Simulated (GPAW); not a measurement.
Ta:

```
CELL_PARAMETERS angstrom
-1.71384 1.66380 1.60595
1.69320 -1.68230 1.60382
1.68622 1.65469 -1.62445
ATOMIC_POSITIONS crystal
Ta 0.00000 0.00000 0.00000
```

The cell isn't the ideal one: cell sheared at random, sigma 0.03, atoms nudged by 0.01 Å.

```yaml
Program: GPAW 26.7.0
Task: relaxation of cell and atoms
Functional: AM05
Potentials_or_basis: PAW data sets generated in the run's folder for this functional
Cutoff: 600 eV
Basis: pw
k_mesh: 10 × 10 × 10
Occupations: fermi-dirac, width 0.05 eV
Spin: no spin polarisation
```

At the start: pressure -2.7 GPa; volume 18.00 Å³/atom.

How do energy, volume and symmetry change on relaxing?

Over 19 steps the energy falls by 16.4 meV/atom and the volume is 17.78 Å³/atom (-1.2 %); space group Im-3m (No. 229, to 0.05 Å).

Step by step:
| step | energy change (eV) | largest force (eV/Å) | pressure (GPa) | volume (Å³) |
| --- | --- | --- | --- | --- |
| 1 | 0.0000 | 0.0000 | -2.74 | 18.00 |
| 2 | -0.0056 | 0.0000 | -0.81 | 17.83 |
| 3 | -0.0105 | 0.0000 | 1.74 | 17.63 |
| 4 | -0.0139 | 0.0000 | 2.52 | 17.57 |
| 5 | -0.0154 | 0.0000 | 0.73 | 17.72 |
| 6 | -0.0155 | 0.0000 | 0.60 | 17.73 |
| 7 | -0.0157 | 0.0000 | 0.37 | 17.75 |
| 8 | -0.0160 | 0.0000 | 0.08 | 17.77 |
| 9 | -0.0162 | 0.0000 | -0.20 | 17.80 |
| 10 | -0.0163 | 0.0000 | -0.39 | 17.81 |
| 11 | -0.0164 | 0.0000 | -0.44 | 17.82 |
| 12 | -0.0164 | 0.0000 | -0.35 | 17.81 |
| 13 | -0.0164 | 0.0000 | -0.11 | 17.79 |
| 14 | -0.0164 | 0.0000 | -0.10 | 17.79 |
| 15 | -0.0164 | 0.0000 | -0.09 | 17.79 |
| 16 | -0.0164 | 0.0000 | -0.08 | 17.79 |
| 17 | -0.0164 | 0.0000 | -0.06 | 17.79 |
| 18 | -0.0164 | 0.0000 | -0.03 | 17.78 |
| 19 | -0.0164 | 0.0000 | -0.01 | 17.78 |

Final structure:
```
Ta
1.0
    -1.64652    1.64561    1.64381
     1.64496   -1.64653    1.64262
     1.64460    1.64419   -1.64473
Ta
1
Direct
  0.00000 0.00000 0.00000
```

Caveat: the real-space grid changes only in steps as the cell moves.

Run time: the AM05 cell relaxation behind this took 16 min (wall time) on one thread of Arm Neoverse V2. The host was shared with other jobs, which can slow a run.
